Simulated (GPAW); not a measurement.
# Sb (Pm-3m) in GPAW: settings compared, part 2 of 2

GPAW 26.7.0. Earlier steps stand in the parts before.

## Step 3: Relaxation of cell and atoms, PBEsol+D3(BJ)+ATM

run.py

```python
from ase import Atoms
from ase.calculators.mixing import SumCalculator
from ase.filters import FrechetCellFilter
from ase.io import write
from ase.optimize import BFGS
from dftd3.ase import DFTD3
from gpaw import GPAW, PW, setup_paths

setup_paths.insert(0, '.')

atoms = Atoms(['Sb'],
              cell=[[3.16, 0.0, 0.0],
                    [0.0, 3.16, 0.0],
                    [0.0, 0.0, 3.16]],
              scaled_positions=[[0.0, 0.0, 0.0]],
              pbc=True)

calc = GPAW(mode=PW(600),
            xc='PBEsol',
            kpts={'size': (8, 8, 8), 'gamma': True},
            occupations={'name': 'fermi-dirac', 'width': 0.05},
            nbands=15,
            convergence={'density': 1e-05, 'forces': 0.0001},
            maxiter=150,
            txt='gpaw.txt')
atoms.calc = SumCalculator([calc, DFTD3(damping='d3bj', params_tweaks=dict(method='pbesol', atm=True))])
opt = BFGS(FrechetCellFilter(atoms), trajectory='relax.traj', logfile='-')
done = opt.run(fmax=0.02, steps=60)
calc.write('gs.gpw')
write('result.traj', atoms)
print('Converged:', done)
print('Cell:', atoms.cell.cellpar().round(4))
print('Volume:', round(atoms.get_volume(), 4))
print(atoms.get_scaled_positions().round(5))
```

Potentials or basis: PAW data sets generated in the run's folder for this functional, pw.

On the command line:

```bash
$ gpaw-setup -f PBEsol Sb
$ OMP_NUM_THREADS=1 python run.py
```

gpaw.txt:

```text
__  _  _
 | _ |_)|_||  |
 |__||  | ||/\| - 26.7.0

Input parameters:
  mode=PW(ecut=600.0),
  convergence={'density': 1e-05, 'forces': 0.0001},
  kpts=MonkhorstPack(size=(8, 8, 8), gamma=True),
  maxiter=150,
  nbands=15,
  occupations=Occupations(name='fermi-dirac', width=0.05),
  xc=XC(name='PBEsol')

Diagonalizing LCAO Hamiltonian
Converting LCAO to pw mode
   .-------.
  /|       |
 * |       |
 | |       |
 | .-------.
 |/       /
 Sb------*

Atoms  # Å, Bohr magnetons
|   | symbol |        x |        y |        z |    initial magnetic moments |
|---|--------|----------|----------|----------|-----------------------------|
| 0 |     Sb | 0.000000 | 0.000000 | 0.000000 | ( 0.0000,  0.0000,  0.0000) |

Unit cell  # Å
| periodic |        x |        y |        z |  lengths |    angles |
|----------|----------|----------|----------|----------|-----------|
|      yes | 3.160000 | 0.000000 | 0.000000 | 3.160000 | 90.000000 |
|      yes | 0.000000 | 3.160000 | 0.000000 | 3.160000 | 90.000000 |
|      yes | 0.000000 | 0.000000 | 3.160000 | 3.160000 | 90.000000 |

Number of symmetries: 48
Symmetry operations  # r_c * U_cc + t_c -> r_c
|    | kind |            matrix            |
|----|------|------------------------------|
|  0 |  E   |  1, 0, 0,  0, 1, 0,  0, 0, 1 |
|  1 |  σ   |  1, 0, 0,  0, 1, 0,  0, 0,-1 |
|  2 |  σ   |  1, 0, 0,  0, 0, 1,  0, 1, 0 |
|  3 |  C4  |  1, 0, 0,  0, 0, 1,  0,-1, 0 |
|  4 |  C4  |  1, 0, 0,  0, 0,-1,  0, 1, 0 |
|  5 |  σ   |  1, 0, 0,  0, 0,-1,  0,-1, 0 |
|  6 |  σ   |  1, 0, 0,  0,-1, 0,  0, 0, 1 |
|  7 |  C2  |  1, 0, 0,  0,-1, 0,  0, 0,-1 |
|  8 |  σ   |  0, 1, 0,  1, 0, 0,  0, 0, 1 |
[... 199 lines left out ...]
No gap
No difference between direct/indirect transitions

Stress tensor  # eV/Ang^3
|        x |        y |        z |
|----------|----------|----------|
| 0.030654 | 0.000000 | 0.000000 |
| 0.000000 | 0.030654 | 0.000000 |
| 0.000000 | 0.000000 | 0.030654 |

Forces  # eV/Ang
|       x |       y |       z |
|---------|---------|---------|
[... 237 lines left out ...]
|  0.013201 | -0.000000 | 0.000000 |
| -0.000000 |  0.013201 | 0.000000 |
|  0.000000 |  0.000000 | 0.013201 |

Forces  # eV/Ang
|       x |       y |       z |
|---------|---------|---------|
| 0.00000 | 0.00000 | 0.00000 |  # Sb   0

Interpolating wave functions to new cell

       Sb

Atoms  # Å, Bohr magnetons
|   | symbol |         x |         y |         z |    initial magnetic moments |
|---|--------|-----------|-----------|-----------|-----------------------------|
| 0 |     Sb | -0.000000 | -0.000000 | -0.000000 | ( 0.0000,  0.0000,  0.0000) |

Unit cell  # Å
| periodic |         x |         y |         z |  lengths |    angles |
|----------|-----------|-----------|-----------|----------|-----------|
|      yes |  3.012379 |  0.000000 | -0.000000 | 3.012379 | 90.000000 |
|      yes |  0.000000 |  3.012379 | -0.000000 | 3.012379 | 90.000000 |
|      yes | -0.000000 | -0.000000 |  3.012379 | 3.012379 | 90.000000 |

Number of symmetries: 48
Symmetry operations  # r_c * U_cc + t_c -> r_c
|    | kind |            matrix            |
|----|------|------------------------------|
|  0 |  E   |  1, 0, 0,  0, 1, 0,  0, 0, 1 |
|  1 |  σ   |  1, 0, 0,  0, 1, 0,  0, 0,-1 |
|  2 |  σ   |  1, 0, 0,  0, 0, 1,  0, 1, 0 |
|  3 |  C4  |  1, 0, 0,  0, 0, 1,  0,-1, 0 |
|  4 |  C4  |  1, 0, 0,  0, 0,-1,  0, 1, 0 |
|  5 |  σ   |  1, 0, 0,  0, 0,-1,  0,-1, 0 |
|  6 |  σ   |  1, 0, 0,  0,-1, 0,  0, 0, 1 |
|  7 |  C2  |  1, 0, 0,  0,-1, 0,  0, 0,-1 |
|  8 |  σ   |  0, 1, 0,  1, 0, 0,  0, 0, 1 |
[... 200 lines left out ...]
No gap
No difference between direct/indirect transitions

Stress tensor  # eV/Ang^3
|         x |         y |         z |
|-----------|-----------|-----------|
| -0.022284 |  0.000000 |  0.000000 |
|  0.000000 | -0.022284 | -0.000000 |
|  0.000000 | -0.000000 | -0.022284 |

Forces  # eV/Ang
|       x |        y |       z |
|---------|----------|---------|
| 0.00000 | -0.00000 | 0.00000 |  # Sb   0

Interpolating wave functions to new cell

       Sb

Atoms  # Å, Bohr magnetons
|   | symbol |         x |         y |         z |    initial magnetic moments |
|---|--------|-----------|-----------|-----------|-----------------------------|
| 0 |     Sb | -0.000000 | -0.000000 | -0.000000 | ( 0.0000,  0.0000,  0.0000) |

Unit cell  # Å
| periodic |         x |         y |         z |  lengths |    angles |
|----------|-----------|-----------|-----------|----------|-----------|
|      yes |  3.026484 | -0.000000 | -0.000000 | 3.026484 | 90.000000 |
|      yes | -0.000000 |  3.026484 |  0.000000 | 3.026484 | 90.000000 |
|      yes | -0.000000 |  0.000000 |  3.026484 | 3.026484 | 90.000000 |

Number of symmetries: 48
Symmetry operations  # r_c * U_cc + t_c -> r_c
|    | kind |            matrix            |
|----|------|------------------------------|
|  0 |  E   |  1, 0, 0,  0, 1, 0,  0, 0, 1 |
|  1 |  σ   |  1, 0, 0,  0, 1, 0,  0, 0,-1 |
|  2 |  σ   |  1, 0, 0,  0, 0, 1,  0, 1, 0 |
|  3 |  C4  |  1, 0, 0,  0, 0, 1,  0,-1, 0 |
|  4 |  C4  |  1, 0, 0,  0, 0,-1,  0, 1, 0 |
|  5 |  σ   |  1, 0, 0,  0, 0,-1,  0,-1, 0 |
|  6 |  σ   |  1, 0, 0,  0,-1, 0,  0, 0, 1 |
|  7 |  C2  |  1, 0, 0,  0,-1, 0,  0, 0,-1 |
|  8 |  σ   |  0, 1, 0,  1, 0, 0,  0, 0, 1 |
[... 199 lines left out ...]
No gap
No difference between direct/indirect transitions

Stress tensor  # eV/Ang^3
|         x |         y |         z |
|-----------|-----------|-----------|
| -0.015678 | -0.000000 | -0.000000 |
| -0.000000 | -0.015678 |  0.000000 |
| -0.000000 |  0.000000 | -0.015678 |

Forces  # eV/Ang
|       x |       y |        z |
|---------|---------|----------|
| 0.00000 | 0.00000 | -0.00000 |  # Sb   0

# Writing to gs.gpw (mode='')
```

What came out:

```
Free energy                            : -5.2544 eV
Relaxed volume                         : 27.72 Å³/atom
Relaxed cell                           : a = 3.026 Å, b = 3.026 Å, c = 3.026 Å, α = 90.00°, β = 90.00°, γ = 90.00°
Space group after relaxing (to 0.05 Å) : Pm-3m (No. 221)
Energy gained by relaxing              : 92.5 meV/atom
Ionic steps                            : 4
Pressure after relaxing                : -0.1 GPa
Band gap on the k mesh                 : none (metal or under the smearing width)
Dispersion energy per atom             : -0.466 eV
```

The path:
```tsv
step	energy change (eV)	largest force (eV/Å)	pressure (GPa)	volume (Å³)
1	0.0000	0.0000	-6.90	31.55
2	-0.0633	0.0000	-4.35	29.77
3	-0.0912	0.0000	0.93	27.34
4	-0.0925	0.0000	-0.06	27.72
```

Final structure:
```xyz
1
Lattice="3.0265 0.0000 0.0000 0.0000 3.0265 0.0000 0.0000 0.0000 3.0265" Properties=species:S:1:pos:R:3 pbc="T T T"
Sb    0.0000    0.0000    0.0000
```

Levels at points of the mesh, in eV from the Fermi level:
| k point | band 4 | band 5 | band 6 | band 7 | band 8 | band 9 | band 10 | band 11 |
| --- | --- | --- | --- | --- | --- | --- | --- | --- |
| (0.00, 0.00, 0.00) | -28.94 | -28.94 | -12.91 | 3.50 | 3.50 | 3.50 | 7.30 | 7.30 |
| (0.50, 0.00, 0.00) | -28.97 | -28.94 | -10.19 | -6.04 | 5.75 | 5.75 | 9.88 | 10.81 |
| (0.50, 0.50, 0.00) | -28.99 | -28.85 | -7.31 | -3.81 | -3.81 | 1.93 | 8.09 | 13.60 |
| (0.50, 0.50, 0.50) | -28.85 | -28.85 | -4.05 | -1.70 | -1.70 | -1.70 | 4.84 | 4.84 |

Caveat: the real-space grid changes only in steps as the cell moves; pairwise dispersion overbinds metals, which lowers pressure and volume.

## Step 4: Relaxation of cell and atoms, PBEsol+D4

run.py: that of step 3 with these lines changed.

```diff
@@ -5,3 +5,3 @@
 from ase.optimize import BFGS
-from dftd3.ase import DFTD3
+from dftd4.ase import DFTD4
 from gpaw import GPAW, PW, setup_paths
@@ -25,3 +25,3 @@
             txt='gpaw.txt')
-atoms.calc = SumCalculator([calc, DFTD3(damping='d3bj', params_tweaks=dict(method='pbesol', atm=True))])
+atoms.calc = SumCalculator([calc, DFTD4(method='pbesol')])
 opt = BFGS(FrechetCellFilter(atoms), trajectory='relax.traj', logfile='-')
```

Potentials or basis: PAW data sets generated in the run's folder for this functional, pw.

On the command line:

```bash
$ gpaw-setup -f PBEsol Sb
$ OMP_NUM_THREADS=1 python run.py
```

gpaw.txt:

```text
__  _  _
 | _ |_)|_||  |
 |__||  | ||/\| - 26.7.0

Input parameters:
  mode=PW(ecut=600.0),
  convergence={'density': 1e-05, 'forces': 0.0001},
  kpts=MonkhorstPack(size=(8, 8, 8), gamma=True),
  maxiter=150,
  nbands=15,
  occupations=Occupations(name='fermi-dirac', width=0.05),
  xc=XC(name='PBEsol')

Diagonalizing LCAO Hamiltonian
Converting LCAO to pw mode
   .-------.
  /|       |
 * |       |
 | |       |
 | .-------.
 |/       /
 Sb------*

Atoms  # Å, Bohr magnetons
|   | symbol |        x |        y |        z |    initial magnetic moments |
|---|--------|----------|----------|----------|-----------------------------|
| 0 |     Sb | 0.000000 | 0.000000 | 0.000000 | ( 0.0000,  0.0000,  0.0000) |

Unit cell  # Å
| periodic |        x |        y |        z |  lengths |    angles |
|----------|----------|----------|----------|----------|-----------|
|      yes | 3.160000 | 0.000000 | 0.000000 | 3.160000 | 90.000000 |
|      yes | 0.000000 | 3.160000 | 0.000000 | 3.160000 | 90.000000 |
|      yes | 0.000000 | 0.000000 | 3.160000 | 3.160000 | 90.000000 |

Number of symmetries: 48
Symmetry operations  # r_c * U_cc + t_c -> r_c
|    | kind |            matrix            |
|----|------|------------------------------|
|  0 |  E   |  1, 0, 0,  0, 1, 0,  0, 0, 1 |
|  1 |  σ   |  1, 0, 0,  0, 1, 0,  0, 0,-1 |
|  2 |  σ   |  1, 0, 0,  0, 0, 1,  0, 1, 0 |
|  3 |  C4  |  1, 0, 0,  0, 0, 1,  0,-1, 0 |
|  4 |  C4  |  1, 0, 0,  0, 0,-1,  0, 1, 0 |
|  5 |  σ   |  1, 0, 0,  0, 0,-1,  0,-1, 0 |
|  6 |  σ   |  1, 0, 0,  0,-1, 0,  0, 0, 1 |
|  7 |  C2  |  1, 0, 0,  0,-1, 0,  0, 0,-1 |
|  8 |  σ   |  0, 1, 0,  1, 0, 0,  0, 0, 1 |
[... 199 lines left out ...]
No gap
No difference between direct/indirect transitions

Stress tensor  # eV/Ang^3
|        x |        y |        z |
|----------|----------|----------|
| 0.030654 | 0.000000 | 0.000000 |
| 0.000000 | 0.030654 | 0.000000 |
| 0.000000 | 0.000000 | 0.030654 |

Forces  # eV/Ang
|       x |       y |       z |
[... 233 lines left out ...]

Stress tensor  # eV/Ang^3
|        x |        y |        z |
|----------|----------|----------|
| 0.015065 | 0.000000 | 0.000000 |
| 0.000000 | 0.015065 | 0.000000 |
| 0.000000 | 0.000000 | 0.015065 |

Forces  # eV/Ang
|        x |       y |       z |
|----------|---------|---------|
| -0.00000 | 0.00000 | 0.00000 |  # Sb   0

Interpolating wave functions to new cell

       Sb

Atoms  # Å, Bohr magnetons
|   | symbol |        x |        y |         z |    initial magnetic moments |
|---|--------|----------|----------|-----------|-----------------------------|
| 0 |     Sb | 0.000000 | 0.000000 | -0.000000 | ( 0.0000,  0.0000,  0.0000) |

Unit cell  # Å
| periodic |         x |         y |         z |  lengths |    angles |
|----------|-----------|-----------|-----------|----------|-----------|
|      yes |  3.026616 | -0.000000 |  0.000000 | 3.026616 | 90.000000 |
|      yes | -0.000000 |  3.026616 | -0.000000 | 3.026616 | 90.000000 |
|      yes |  0.000000 | -0.000000 |  3.026616 | 3.026616 | 90.000000 |

Number of symmetries: 48
Symmetry operations  # r_c * U_cc + t_c -> r_c
|    | kind |            matrix            |
|----|------|------------------------------|
|  0 |  E   |  1, 0, 0,  0, 1, 0,  0, 0, 1 |
|  1 |  σ   |  1, 0, 0,  0, 1, 0,  0, 0,-1 |
|  2 |  σ   |  1, 0, 0,  0, 0, 1,  0, 1, 0 |
|  3 |  C4  |  1, 0, 0,  0, 0, 1,  0,-1, 0 |
|  4 |  C4  |  1, 0, 0,  0, 0,-1,  0, 1, 0 |
|  5 |  σ   |  1, 0, 0,  0, 0,-1,  0,-1, 0 |
|  6 |  σ   |  1, 0, 0,  0,-1, 0,  0, 0, 1 |
|  7 |  C2  |  1, 0, 0,  0,-1, 0,  0, 0,-1 |
|  8 |  σ   |  0, 1, 0,  1, 0, 0,  0, 0, 1 |
[... 200 lines left out ...]
No gap
No difference between direct/indirect transitions

Stress tensor  # eV/Ang^3
|         x |         y |         z |
|-----------|-----------|-----------|
| -0.015616 | -0.000000 |  0.000000 |
| -0.000000 | -0.015616 | -0.000000 |
|  0.000000 | -0.000000 | -0.015616 |

Forces  # eV/Ang
|       x |        y |        z |
|---------|----------|----------|
| 0.00000 | -0.00000 | -0.00000 |  # Sb   0

Interpolating wave functions to new cell

       Sb

Atoms  # Å, Bohr magnetons
|   | symbol |        x |        y |         z |    initial magnetic moments |
|---|--------|----------|----------|-----------|-----------------------------|
| 0 |     Sb | 0.000000 | 0.000000 | -0.000000 | ( 0.0000,  0.0000,  0.0000) |

Unit cell  # Å
| periodic |         x |         y |         z |  lengths |    angles |
|----------|-----------|-----------|-----------|----------|-----------|
|      yes |  3.038570 |  0.000000 | -0.000000 | 3.038570 | 90.000000 |
|      yes | -0.000000 |  3.038570 | -0.000000 | 3.038570 | 90.000000 |
|      yes |  0.000000 | -0.000000 |  3.038570 | 3.038570 | 90.000000 |

Number of symmetries: 48
Symmetry operations  # r_c * U_cc + t_c -> r_c
|    | kind |            matrix            |
|----|------|------------------------------|
|  0 |  E   |  1, 0, 0,  0, 1, 0,  0, 0, 1 |
|  1 |  σ   |  1, 0, 0,  0, 1, 0,  0, 0,-1 |
|  2 |  σ   |  1, 0, 0,  0, 0, 1,  0, 1, 0 |
|  3 |  C4  |  1, 0, 0,  0, 0, 1,  0,-1, 0 |
|  4 |  C4  |  1, 0, 0,  0, 0,-1,  0, 1, 0 |
|  5 |  σ   |  1, 0, 0,  0, 0,-1,  0,-1, 0 |
|  6 |  σ   |  1, 0, 0,  0,-1, 0,  0, 0, 1 |
|  7 |  C2  |  1, 0, 0,  0,-1, 0,  0, 0,-1 |
|  8 |  σ   |  0, 1, 0,  1, 0, 0,  0, 0, 1 |
[... 199 lines left out ...]
No gap
No difference between direct/indirect transitions

Stress tensor  # eV/Ang^3
|         x |         y |         z |
|-----------|-----------|-----------|
| -0.010255 |  0.000000 |  0.000000 |
|  0.000000 | -0.010255 | -0.000000 |
|  0.000000 | -0.000000 | -0.010255 |

Forces  # eV/Ang
|       x |        y |       z |
|---------|----------|---------|
| 0.00000 | -0.00000 | 0.00000 |  # Sb   0

# Writing to gs.gpw (mode='')
```

What came out:

* Free energy: -5.1059 eV
* Relaxed volume: 28.05 Å³/atom
* Relaxed cell: a = 3.039 Å, b = 3.039 Å, c = 3.039 Å, α = 90.00°, β = 90.00°, γ = 90.00°
* Space group after relaxing (to 0.05 Å): Pm-3m (No. 221)
* Energy gained by relaxing: 75.8 meV/atom
* Ionic steps: 4
* Pressure after relaxing: 0.0 GPa
* Band gap on the k mesh: none (metal or under the smearing width)
* Dispersion energy per atom: -0.313 eV

Step by step:
```
step  energy change (eV)  largest force (eV/Å)  pressure (GPa)  volume (Å³)
   1              0.0000                0.0000           -6.26        31.55
   2             -0.0519                0.0000           -3.90        29.93
   3             -0.0749                0.0000            0.77        27.73
   4             -0.0758                0.0000           -0.05        28.05
```

Final structure:
```
Sb
1.0
     3.03857    0.00000    0.00000
     0.00000    3.03857    0.00000
     0.00000    0.00000    3.03857
Sb
1
Direct
  0.00000 0.00000 0.00000
```

Caveat: the real-space grid changes only in steps as the cell moves; pairwise dispersion overbinds metals, which lowers pressure and volume.

## Step 5: Summary

| level | gap on the mesh (eV) | pressure (GPa) | relaxed volume (Å³/atom) |
| --- | --- | --- | --- |
| PBEsol+D3(BJ) | none | -0.1 | 27.60 |
| PBEsol+D3(BJ)+ATM | none | -0.1 | 27.72 |
| PBEsol+D4 | none | 0.0 | 28.05 |

Alike in all rows: task relaxation of cell and atoms; potentials or basis PAW data sets generated in the run's folder for this functional, pw; no spin polarisation; cell relaxed; k mesh 8 × 8 × 8; cutoff (eV) 600; smearing fermi-dirac 0.05 eV.

Caveats: the real-space grid changes only in steps as the cell moves; pairwise dispersion overbinds metals, which lowers pressure and volume.

Absolute energies hang on the potentials; compare differences alone.
